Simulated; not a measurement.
A crystal relaxed with r2SCAN+rVV10 in a PAW code has space group Fm-3m (No. 225) and a = 10.034 Å.

| atom | site | x | y | z |
| --- | --- | --- | --- | --- |
| Xx | 8c | 0.2500 | 0.7500 | 0.7500 |
| Te | 4a | 0.0000 | 0.0000 | 0.0000 |
| Cl | 24e | 0.5000 | 0.0000 | 0.7528 |

With r2SCAN the valence top lies at W and the conduction bottom at L, 2.61 eV higher; the smallest vertical gap, at L, is 2.91 eV. With HSE06 the valence top lies at W and the conduction bottom at L, 3.11 eV higher; the smallest vertical gap, at L, is 3.42 eV. The PBE gap is indirect, 2.40 eV (W to L), below the direct gap of 2.69 eV at L. Meshes: r2SCAN 4×4×4, HSE06 4×4×4, PBE 4×4×4. r2SCAN's ε∞ is 3.3 in all directions.

Question: Which element is Xx?
A. K
B. H
C. Rb
D. Li

Answer: A. Xx is K: a 9-atom cell of K2TeCl6 started from a crystallographic database. K has 12 Cl at 3.55 Å; Te has 6 Cl at 2.54 Å; Cl has 1 Te at 2.54 Å and 4 K at 3.55 Å.

No spin polarisation and no zero-point or thermal motion.

No spin-orbit coupling is included; it can move band edges with weight on the heavy atoms by tenths of an eV.

For a response run the program warns that the ground state's bands aren't all converged, so ε∞ carries an extra error.

Run times: 7 timed runs behind this (inputs of 9 atoms) took 6.6 to 71 s of wall time each (median 46 s), on 2 threads of AMD EPYC 7R13 (Zen 3), plus one NVIDIA H100 GPU for 3 of the runs. The hosts were shared with other jobs. The program was a development build.
